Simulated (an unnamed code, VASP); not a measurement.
## Two plane-wave programs on BeSe

```
Be Se
1.0
     0.00000    2.58891    2.58891
     2.58891    0.00000    2.58891
     2.58891    2.58891    0.00000
Be Se
1 1
Cartesian
  0.0000 0.0000 0.0000
  1.2945 1.2945 1.2945
```

The cell comes from a database or a generator and needn't be the stable form of this composition.

Alike in both runs: functional PBE; k mesh 8 × 8 × 8; occupations gaussian, width 0.02 eV; no spin polarisation.

The unnamed code relaxed the structure, and its values are those at the end. VASP's run is a single point on that final structure, the one shown.

|  | VASP | unnamed code |
| --- | --- | --- |
| version | VASP 6.6.1 | unnamed code |
| potentials or method | VASP PAW PBE potentials, release 64 (Be, Se) | scalar-relativistic, plane waves, PAW |
| plane-wave cutoff (eV) | 520 | 420 |
| valence electrons in the cell | 8 | 18 |

VASP gave:

```
gap on the k mesh at the Fermi level (eV) : 2.66
least direct gap on the mesh (eV)         : 4.22
pressure (GPa)                            : 0.2
```

Q: Which values does the unnamed code return?

A: gap on the k mesh at the Fermi level (eV): 2.67; least direct gap on the mesh (eV): 4.22; pressure (GPa): 0.0.

With one functional, cell and mesh, what is left measures potentials, basis and numerics. The two sets of potentials don't hold the same shells in valence.

A k mesh can miss the band edges. A hybrid or GW would open this gap; PBE tends to underestimate it.

Cost of the runs:

- unnamed code: 3.8 s of wall time on 1 thread of an Intel Xeon 6975P-C (Granite Rapids), started by `dft run input.yaml --threads 1 --pin off --max-ram 2560MiB --backend cpu --events-out ev --progress --plain --runs-dir out`.

Each time is that of a single run on a shared host, so it is rough. The unnamed code's time covers its whole relaxation, of 4 steps. The unnamed code was a development build. These times show the scale of the cost.
